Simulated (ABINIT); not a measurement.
Set up this calculation in ABINIT 10.8.3 (patched build), as the native input.

```
Task                                            : band structure
Functional                                      : PBE
Potentials or basis                             : JTH PAW PBE v2.0 sp
Cutoff                                          : 408 eV
k mesh                                          : 8 × 8 × 8
Occupations                                     : fermi-dirac, width 0.05 eV
Spin                                            : spin-orbit coupling, no magnetisation
Fine-grid cutoff                                : 816.342 eV
Exchange and correlation inside the PAW spheres : full angular mesh (pawxcdev 0, this build's default; the released program takes 1)
```

Crystal: ScAs.

```
As Sc
1.0
     0.00000    2.73200    2.73200
     2.73200    0.00000    2.73200
     2.73200    2.73200    0.00000
As Sc
1 1
Direct
  0.50000 0.50000 0.50000
  0.00000 0.00000 0.00000
```

One way to write it, as run:

run.abi

```
# Datasets: ground state, then fixed potential
ndtset 2

# Pseudopotentials
pp_dirpath "./"
pseudos "As.GGA_PBE-JTH_sp.xml, Sc.GGA_PBE-JTH.xml"

# Structure
acell 7.3012052915 7.3012052915 7.3012052915
rprim
     0.0000000000     0.7071067812     0.7071067812
     0.7071067812     0.0000000000     0.7071067812
     0.7071067812     0.7071067812     0.0000000000
ntypat 2
znucl 33 21
natom 2
typat 1 2
xred
     0.5000000000     0.5000000000     0.5000000000
     0.0000000000     0.0000000000     0.0000000000

# Plane-wave basis
ecut 15.0
pawecutdg 30.0

# Exchange and correlation
ixc 11

# Bands and occupations
occopt 3
tsmear 0.00183747

# Spin
nspinor 2
nspden 1
pawspnorb 1

# SCF cycle
nstep 100

# Output
iomode 3
prtwf 0
prteig 0
prtebands 0
enunit 1
prtden1 1

# Dataset 1
kptopt1 4
ngkpt1 8 8 8
nshiftk1 1
shiftk1 0.0 0.0 0.0
nband1 24
tolvrs1 1.0e-9

# Dataset 2: bands along G-X-W-K-G-L-U-W-L-K
iscf2 -2
getden2 1
nband2 32
nbdbuf2 2
tolwfr2 1.0e-12
kptopt2 -9
ndivsm2 6
prteig2 1
prtvol2 -3
kptbounds2
     0.0000000000     0.0000000000     0.0000000000
     0.5000000000     0.0000000000     0.5000000000
     0.5000000000     0.2500000000     0.7500000000
     0.3750000000     0.3750000000     0.7500000000
     0.0000000000     0.0000000000     0.0000000000
     0.5000000000     0.5000000000     0.5000000000
     0.6250000000     0.2500000000     0.6250000000
     0.5000000000     0.2500000000     0.7500000000
     0.5000000000     0.5000000000     0.5000000000
     0.3750000000     0.3750000000     0.7500000000
```

Potentials or basis: JTH PAW PBE v2.0 sp.

Command:

```bash
$ abinit run.abi > log 2>&1
```

Results of the run:

```json
{
 "Pressure": "1.0 GPa",
 "Band gap on the k mesh": "none (metal or under the smearing width)",
 "Valence electrons inside the program's atomic spheres": "As 2.77; Sc 9.13"
}
```

Caveat: this set keeps more shells in the core, which shifts pressures and gaps.

Run time: 3 min on 1 thread of Arm Neoverse V1, with other jobs on the host, peak memory 0.17 GiB.
